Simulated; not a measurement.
# BaO: single point with PBE

BaO:

```
Ba O
1.0
     0.00000    2.75000    2.75000
     2.75000    0.00000    2.75000
     2.75000    2.75000    0.00000
Ba O
1 1
Direct
  0.98774 0.01042 0.00600
  0.50332 0.50623 0.50319
```

The cell isn't the ideal one: atoms moved at random, drawn with an rms of 0.05 Å.

```json
{"Program": "unnamed code", "Task": "single point", "Functional": "PBE", "Potentials or basis": "all-electron LAPW, scalar-relativistic", "Cutoff": "203 eV (chosen from the basis error)", "Basis error allowed": "0.001 eV/atom", "k mesh": "8 × 8 × 8", "Occupations": "fermi-dirac, width 0.05 eV", "Spin": "no spin polarisation"}
```

| Quantity | Value |
| --- | --- |
| Pressure | 3.1 GPa |
| Largest force | 0.027 eV/Å |
| Band gap on the k mesh | 1.98 eV, direct |
| Loewdin charges | Ba +1.70; O -1.34 e |

Forces in eV/Å, atoms in the order of the input:
```
Ba  -0.010  0.018  0.016
O    0.010 -0.018 -0.016
```

Levels at points of the mesh, in eV from the valence-band top:
```tsv
k point	band 14	band 15	band 16	band 17	band 18	band 19	band 20	band 21
(0.00, 0.00, 0.00)	-10.29	-0.52	-0.52	-0.52	3.69	4.73	4.74	4.74
(0.00, 0.00, -0.50)	-10.42	-2.06	-1.57	-1.57	4.98	7.24	7.26	7.45
(0.00, -0.50, 0.00)	-10.42	-2.06	-1.57	-1.57	4.98	7.24	7.26	7.45
(0.00, -0.50, -0.50)	-10.91	-0.27	-0.26	0.00	1.99	6.10	8.49	9.04
(-0.50, 0.00, 0.00)	-10.42	-2.06	-1.58	-1.58	4.98	7.27	7.27	7.44
(-0.50, 0.00, -0.50)	-10.91	-0.27	-0.26	0.00	1.98	6.10	8.48	9.04
(-0.50, -0.50, 0.00)	-10.91	-0.27	-0.26	0.00	1.98	6.10	8.49	9.04
(-0.50, -0.50, -0.50)	-10.42	-2.06	-1.57	-1.57	4.98	7.25	7.26	7.45
```

Run time: 75 s on 1 thread of Arm Neoverse V1 (shared host), peak memory 0.54 GiB.

Caveat: the atomic charges don't sum to the cell's charge; spin-orbit coupling is left out, which moves the levels of the heavy elements. A k mesh can miss the band edges.
